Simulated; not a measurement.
KCaCl3 (Pm-3m), a sublattice moved along a line

Level of theory: DFT PBEsol, scalar-relativistic, plane waves, PAW. Cutoff 420 eV, Γ-centred 4×4×4 k-points, Gaussian smearing of 0.05 eV. No spin polarisation. Energies are free energies at this smearing, counted from the undisturbed cell; pressure is positive in compression.

The starting cell (relaxed at this level; it needn't be the usual structure):

```yaml
crystal:
  lattice:
    - [5.30577, 0.00000, 0.00000]
    - [0.00000, 5.30577, 0.00000]
    - [0.00000, 0.00000, 5.30577]
  atoms:
    - { symbol: K, position: [0.00000, 0.00000, 0.00000] }
    - { symbol: Ca, position: [0.50000, 0.50000, 0.50000] }
    - { symbol: Cl, position: [0.00000, 0.50000, 0.50000] }
    - { symbol: Cl, position: [0.50000, 0.00000, 0.50000] }
    - { symbol: Cl, position: [0.50000, 0.50000, 0.00000] }
```

Every Cl atom is moved by x along the Cartesian unit vector (0.707, 0.707, 0.000); the cell and all other atoms stay fixed.

| x (Å) | ΔE (meV/cell) | force along x on the moved atoms (eV/Å) | pressure (GPa) | gap on the mesh (eV) |
| --- | --- | --- | --- | --- |
| -0.3000 | 223.2 | 1.57 | 1.0 | 4.74 |
| -0.1500 | 53.4 | 0.72 | 0.2 | 4.74 |
| 0.0000 | 0.0 | 0.00 | 0.0 | 4.74 |
| 0.0375 | 3.3 | -0.18 | 0.0 | 4.74 |
| 0.0750 | 13.2 | -0.35 | 0.1 | 4.74 |
| 0.1125 | 29.8 | -0.54 | 0.1 | 4.74 |
| 0.1875 | 84.2 | -0.92 | 0.4 | 4.74 |
| 0.2250 | 122.5 | -1.12 | 0.5 | 4.74 |
| 0.2625 | 168.7 | -1.34 | 0.7 | 4.74 |

By symmetry 0.3000 repeats -0.3000, -0.2250 repeats 0.2250, 0.1500 repeats -0.1500, -0.0750 repeats 0.0750 in energy, with the opposite slope along the path.

Many cubic perovskites lower their energy by tilts or polar distortions; a scan of this one displacement doesn't rule them out.

Cost: 9 runs of about 2 core-minutes in all, on Intel Xeon Processor @ 2.50GHz (Skylake/Cascade Lake) (shared hosts).